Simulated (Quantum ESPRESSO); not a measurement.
TePd under changes of volume

One of the cells (21.171 Å³/atom); the others are scaled copies at fixed shape and fractional positions:

```
Te Pd
1.0
     4.15210    0.00000    0.00000
    -2.07605    3.59582    0.00000
     0.00000    0.00000    5.67190
Te Pd
2 2
Direct
  0.66667 0.33333 0.75000
  0.33333 0.66667 0.25000
  0.00000 0.00000 0.50000
  0.00000 0.00000 0.00000
```

* Program: Quantum ESPRESSO 7.5
* Functional: LDA
* Potentials or basis: GBRV 1.5 LDA
* Cutoff: 612 eV
* Density cutoff: 4898 eV
* k mesh: 7 × 7 × 5
* Occupations: fermi-dirac, width 0.05 eV
* Spin: no spin polarisation

```tsv
volume (Å³/atom)	energy over the lowest point (meV/atom)	pressure (GPa)
19.900	?	?
20.324	4.77	3.1
20.747	0.00	0.3
21.171	2.18	-2.2
21.594	10.48	-4.3
22.018	24.25	-6.3
22.441	42.71	-7.9
```

**Question.** What does the run at 19.900 Å³/atom give?

**Answer.** Energy over the lowest point 17.41 meV/atom; pressure 6.2 GPa.

Worked out: A Birch-Murnaghan fit of order 3 (a polynomial in V^(-2/3)) to the other rows has its minimum at 20.82 Å³/atom with B0 = V·E''(V) = 127 GPa and B' = 5.2 at fixed shape and positions, which overstates the stiffness. It gives 17.47 meV/atom at 19.900 Å³/atom, against the run's 17.41, and -dE/dV = 6.4 GPa, against 6.2.

Energies are extrapolated to zero smearing.

Run times: 7 timed runs behind this (LDA single point; inputs of 4 atoms) took 29 to 40 s of wall time each (median 37 s), on 2 MPI ranks of Intel Xeon at 2.7 GHz. Launch command: `OMP_NUM_THREADS=1 mpirun -n 2 pw.x -nk 2 -in pw.in > pw.out`. The hosts were shared with other jobs.
